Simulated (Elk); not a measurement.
Core levels of Sn

```
Sn
1.0
     0.00000    3.28499    3.28499
     3.28499    0.00000    3.28499
     3.28499    3.28499    0.00000
Sn
2
Direct
  0.50000 0.50000 0.50000
  0.75000 0.75000 0.75000
```

Atoms are numbered in the order listed.

The cell is the one relaxed in the Materials Project (mp-117), not relaxed further here; entries there can be hypothetical.

Method: DFT, PBE, all-electron APW+lo, Dirac cores, scalar-relativistic bands (Elk 11.2.3 with local patches).

Sampling and basis: a Γ-centred 8×8×8 k mesh, Fermi–Dirac smearing of 0.0544 eV, R·Kmax = 8 on the mean sphere radius, lmax = 10, no spin polarisation; no run of a second program bears this one out, and levels, gaps and moments can depend on Elk's basis and start.

Levels are Kohn–Sham eigenvalues in eV below the Fermi level. Cores are solved by the Dirac equation on point nuclei, without Breit or QED terms; the bands are scalar-relativistic. These are initial-state values: measured binding energies are usually larger (except deep s levels of the heaviest atoms), while splittings and shifts carry over better.

Sn1 (sphere radius 2.48 bohr, 47.89 e inside): 1s 28991.4, 2s 4371.8, 2p1/2 4083.2, 2p3/2 3852.6, 3s 840.13, 3p1/2 722.94, 3p3/2 680.82, 3d3/2 473.79, 3d5/2 465.09, 4s 129.36

(1) What are the spin–orbit splittings of the core shells of Sn1?

Shifts from these values (positive: deeper below the Fermi level) under changes of the run:

| change | Sn1 1s (eV) | Sn1 4s (eV) |
| --- | --- | --- |
| volume scaled by 0.96 | +0.07 | +0.09 |
| functional PBEsol | -15.28 | -0.23 |

Answers

(1) 2p 230.6 eV, 3p 42.1 eV, 3d 8.7 eV.

Time and hardware: 3 timed runs behind this (inputs of 2 atoms) took 41 to 45 s of wall time each, on one thread of Arm Neoverse N1 (where recorded). Some hosts were shared with other jobs.
